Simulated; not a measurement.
TiRh under changes of volume

One of the cells (14.955 Å³/atom); the others are scaled copies at fixed shape and fractional positions:

```
Rh Ti
1.0
     2.98800    0.00000    0.00000
     0.00000    2.98800    0.00000
     0.00000    0.00000    3.35000
Rh Ti
1 1
Direct
  0.00000 0.00000 0.00000
  0.50000 0.50000 0.50000
```

* Program: an electronic-structure code
* Functional: PBEsol
* Potentials or basis: built-in PAW
* Cutoff: 420 eV (not typed: the program's choice for these potentials)
* k mesh: 9 × 9 × 8
* Occupations: fermi-dirac, width 0.05 eV
* Spin: no spin polarisation

| volume (Å³/atom) | energy over the lowest point (meV/atom) | pressure (GPa) |
| --- | --- | --- |
| 14.057 | 6.70 | 6.1 |
| 14.356 | 0.00 | 1.3 |
| 14.656 | ? | ? |
| 14.955 | 10.83 | -6.7 |
| 15.254 | 26.68 | -10.1 |
| 15.553 | 48.52 | -13.1 |
| 15.852 | 75.71 | -15.8 |

Task: What does the run at 14.656 Å³/atom give?

Result: Energy over the lowest point 1.67 meV/atom; pressure -2.9 GPa.

Worked out: A Birch-Murnaghan fit of order 3 (a polynomial in V^(-2/3)) to the other rows has its minimum at 14.44 Å³/atom with B0 = V·E''(V) = 209 GPa and B' = 4.4 at fixed shape and positions, which overstates the stiffness. It gives 1.67 meV/atom at 14.656 Å³/atom, against the run's 1.67, and -dE/dV = -3.0 GPa, against -2.9.

Energies are extrapolated to zero smearing.

Caveats: the PAW data sets come from PBE, with cores solved anew for the run's functional, which leaves a small shift of forces and pressure.

Timing: 7 timed runs behind this (PBEsol single point; inputs of 2 atoms) took 1.1 to 1.6 s of wall time each (median 1.3 s), on 2 threads of AMD EPYC 7R13 (Zen 3). Launch command: `dft run input.yaml --threads 2 --pin off --max-ram 5632MiB --backend cpu --events-out ev --progress --plain --runs-dir out`. The hosts were shared, and the program was a development build.
